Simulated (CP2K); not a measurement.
ScBi in CP2K: the effect of functional

ScBi:

```
Bi Sc
1.0
     4.25975    0.00000    0.00000
     2.12987    3.68905    0.00000
     2.12987    1.22968    3.47807
Bi Sc
1 1
Cartesian
  0.0000 0.0000 0.0000
  4.2597 2.4594 1.7390
```

The cell comes from a database or a generator and needn't be the stable form of this composition.

Alike in all runs:

| Item | Value |
| --- | --- |
| Program | CP2K 2026.2 |
| Potentials or basis | POTENTIAL_UZH Bi GTH-PBE-q5, Sc GTH-PBE-q11; TZVP-MOLOPT-PBE-GTH basis |
| Density cutoff | 9184 eV |
| k mesh | 8 × 8 × 8 |
| Occupations | fermi-dirac, width 0.05 eV |
| Spin | no spin polarisation |

| functional | pressure (GPa) |
| --- | --- |
| PBE | 1.0 |
| LDA | -1.7 |
| PBEsol | ? |
| optB88-vdW | 1.2 |
| vdW-DF2 | 4.2 |
| BEEF-vdW | 1.1 |
| r2SCAN | 1.1 |

Question: What does the run with functional PBEsol give?

Answer: Pressure -0.7 GPa.

Caveats: the basis of atomic orbitals isn't converged, which shifts pressures, moduli and gaps; the potentials were made for another functional, which shifts forces and pressure (some runs).

Run times: 7 timed runs behind this (inputs of 2 atoms) needed 61 s to 2.9 min of wall time each (median 78 s), on one thread of Arm Neoverse V1. For example: LDA band structure, 61 s; PBE single point, 75 s; vdW-DF2 single point, 79 s; r2SCAN band structure, 2.9 min. Each time covers all that its run computed. The hosts were shared with other jobs.
